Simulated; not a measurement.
Crystal: Ti2Te2P.

```
Te Ti P
1.0
     1.82518    1.05377    9.94446
    -1.82518    1.05377    9.94446
     0.00000   -2.10754    9.94446
Te Ti P
2 2 1
Direct
  0.77175 0.77175 0.77175
  0.22825 0.22825 0.22825
  0.37784 0.37784 0.37784
  0.62216 0.62216 0.62216
  0.00000 0.00000 0.00000
```

The cell is a database's computed one.

```yaml
Program: an electronic-structure code
Task: relaxation of cell and atoms
Functional: PBEsol
Potentials_or_basis: built-in PAW
Cutoff: "420 eV (not typed: the program's choice for these potentials)"
k_mesh: 8 × 8 × 8
Occupations: fermi-dirac, width 0.05 eV
Spin: no spin polarisation
```

At the start: volume 22.95 Å³/atom.

Problem. Where does the relaxation end?

Solution. It ends after 7 steps and the volume is 21.03 Å³/atom (-8.4 %); space group R-3m (No. 166, to 0.05 Å).

Step by step:
| step | energy change (eV) | largest force (eV/Å) | volume (Å³) |
| --- | --- | --- | --- |
| 1 | 0.0000 | 0.2403 | 114.76 |
| 2 | -0.0428 | 0.1618 | 104.29 |
| 3 | -0.0694 | 0.1824 | 107.48 |
| 4 | -0.0775 | 0.0287 | 106.31 |
| 5 | -0.0795 | 0.0398 | 104.97 |
| 6 | -0.0797 | 0.0065 | 105.13 |
| 7 | -0.0783 | 0.0065 | 105.13 |

Final structure:
```
Te Ti P
1.0
     1.79842    1.03832    9.38299
    -1.79842    1.03832    9.38299
     0.00000   -2.07663    9.38299
Te Ti P
2 2 1
Direct
  0.77737 0.77737 0.77737
  0.22263 0.22263 0.22263
  0.37975 0.37975 0.37975
  0.62025 0.62025 0.62025
  0.00000 0.00000 0.00000
```

Caveat: the plane-wave basis is chosen anew once the cell has moved, so the energies of steps on either side of that aren't comparable; the PAW data sets come from PBE, with cores solved anew for the run's functional, which leaves a small shift of forces and pressure.

Cost: a run of the PBEsol cell relaxation behind this (5 atoms in its input) needed 88 s of wall time on one thread of Intel Xeon at 2.3 GHz, with a peak memory of 0.58 GiB. Command: `dft run input.yaml --threads 1 --pin off --max-ram 3584MiB --backend cpu --events-out ev --progress --plain --runs-dir out`. The host was shared, so the time is rough. The program was a development build.
